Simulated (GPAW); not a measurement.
A calculation with GPAW 26.7.0 of TiRu (ASE script, structure typed inline):

The input run.py:

```python
from ase import Atoms
from ase.dft.bandgap import bandgap
from ase.io import write
from ase.units import GPa
from gpaw import GPAW, PW

atoms = Atoms(['Ru', 'Ti'],
              cell=[[3.067, 0.0, 0.0],
                    [0.0, 3.067, 0.0],
                    [0.0, 0.0, 3.067]],
              scaled_positions=[[0.0, 0.0, 0.0],
                                [0.5, 0.5, 0.5]],
              pbc=True)

calc = GPAW(mode=PW(600),
            xc='PBE',
            kpts={'size': (9, 9, 9), 'gamma': True},
            occupations={'name': 'fermi-dirac', 'width': 0.05},
            nbands=27,
            convergence={'density': 1e-05, 'energy': 1e-05},
            maxiter=150,
            txt='gpaw.txt')
atoms.calc = calc
energy = atoms.get_potential_energy()
forces = atoms.get_forces()
stress = atoms.get_stress()
calc.write('gs.gpw')
write('result.traj', atoms)
print(f'Energy: {energy:.6f} eV')
print('Forces (eV/A):')
print(forces.round(4))
print('Stress (GPa):', (stress / GPa).round(3))
print('Fermi level:', round(calc.get_fermi_level(), 4), 'eV')
print(f'Gap: {bandgap(calc)[0]:.4f} eV, direct: {bandgap(calc, direct=True)[0]:.4f} eV')
```

Potentials or basis: GPAW PAW data sets (gpaw-data 1.2.1), pw.

Command:

```bash
$ OMP_NUM_THREADS=1 python run.py
```

**Question.** Write the same calculation in another form: cli, structure from a P1 CIF.

**Answer.** As run:

TiRu.cif

```cif
data_TiRu
_cell_length_a 3.06700000
_cell_length_b 3.06700000
_cell_length_c 3.06700000
_cell_angle_alpha 90.00000000
_cell_angle_beta 90.00000000
_cell_angle_gamma 90.00000000
_space_group_name_H-M_alt 'P1'
_space_group_name_Hall 'P 1'
_space_group_IT_number 1
loop_
_space_group_symop_operation_xyz
'x,y,z'
loop_
_atom_site_label
_atom_site_type_symbol
_atom_site_symmetry_multiplicity
_atom_site_Wyckoff_symbol
_atom_site_fract_x
_atom_site_fract_y
_atom_site_fract_z
_atom_site_occupancy
Ru1 Ru 1 a 0.0000000000 0.0000000000 0.0000000000 1
Ti1 Ti 1 a 0.5000000000 0.5000000000 0.5000000000 1
```

Potentials or basis: GPAW PAW data sets (gpaw-data 1.2.1), pw.

Launch:

```console
$ OMP_NUM_THREADS=1 gpaw run TiRu.cif -p 'mode=PW(600),xc=PBE,kpts={size:(9,9,9),gamma:True},occupations={name:fermi-dirac,width:0.05},nbands=27,convergence={density:1e-05,energy:1e-05},maxiter=150,txt=gpaw.txt' --properties efs -w gs.gpw
```

Both were run:

|  | ASE script, structure typed inline | cli, structure from a P1 CIF |
| --- | --- | --- |
| Pressure | 3.1 GPa | 3.1 GPa |
| Band gap on the k mesh | none (metal or under the smearing width) | none (metal or under the smearing width) |

Keys that steer only the numerical path or the files written may differ.

Of two timed runs behind this (PBE single point; inputs of 2 atoms), the shorter took 33 s of wall time and the longer 34 s, on one thread of Arm Neoverse N1. The hosts were shared with other jobs.
